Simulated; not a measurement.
**What moves the gap on the k mesh of AlAs?**

```
CELL_PARAMETERS angstrom
0.00000 2.83040 2.83040
2.83040 0.00000 2.83040
2.83040 2.83040 0.00000
ATOMIC_POSITIONS crystal
Al 0.00000 0.00000 0.00000
As 0.75000 0.75000 0.75000
```

Atoms are numbered in the order listed.

The cell is COD entry 1540257, as deposited and not checked against the literature; nothing was relaxed.

Theory: DFT, PBE, all-electron LAPW, scalar-relativistic.

Settings: a Γ-centred 10×10×10 k mesh, Fermi–Dirac smearing of 0.05 eV, basis error target 0.5 meV/atom, no spin polarisation.

Semilocal functionals give too small gaps.

In this reference run the gap on the k mesh is 1.44 eV. Each change below is made alone, on the same k mesh, with fractional coordinates held unless an atom is moved; x, y and z are the Cartesian axes.

**Question.** Order the changes by the shift of the gap on the k mesh, most negative first.
A. volume scaled by 1.04
B. atom 2 (As) moved by (0.1155, 0.1155, 0.1155) Å
C. spin-orbit coupling on
D. functional r2scan
E. volume scaled by 1.01
F. volume scaled by 0.98

**Answer.** B (-0.40 eV), C (-0.10 eV), F (-0.04 eV), E (+0.02 eV), A (+0.06 eV), D (+0.35 eV).

Run times: 7 timed runs behind this (inputs of 2 atoms) took 9.4 s to 1.9 min of wall time each (median 16 s), on one thread of Arm Neoverse V2 or Intel Xeon 6975P-C (Granite Rapids), where recorded. Some hosts were shared, so the times are rough. The program was a development build.
